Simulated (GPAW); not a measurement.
ScS:

```
CELL_PARAMETERS angstrom
0.00000 2.58300 2.58300
2.58300 0.00000 2.58300
2.58300 2.58300 0.00000
ATOMIC_POSITIONS crystal
Sc 0.50000 0.50000 0.50000
S 0.00000 0.00000 0.00000
```

Base run:

```yaml
Program: GPAW 26.7.0
Functional: RPBE
Potentials_or_basis: the program's PAW data sets (release 1.2.1) made for this functional
Cutoff: 600 eV
Basis: pw
k_mesh: 7 × 7 × 7
Occupations: fermi-dirac, width 0.05 eV
Spin: no spin polarisation
```

Its results: pressure 5.8 GPa.

Q: The run is repeated on the same cell with these changes: functional from RPBE to LDA; band points from 80 to 100. What comes out?

A: Pressure -4.4 GPa.

Time and hardware: of two timed runs behind this (inputs of 2 atoms), the shorter took 33 s of wall time and the longer 38 s, on one thread of AMD EPYC 7R43 (Zen 3). The hosts were shared with other jobs, which can slow a run.
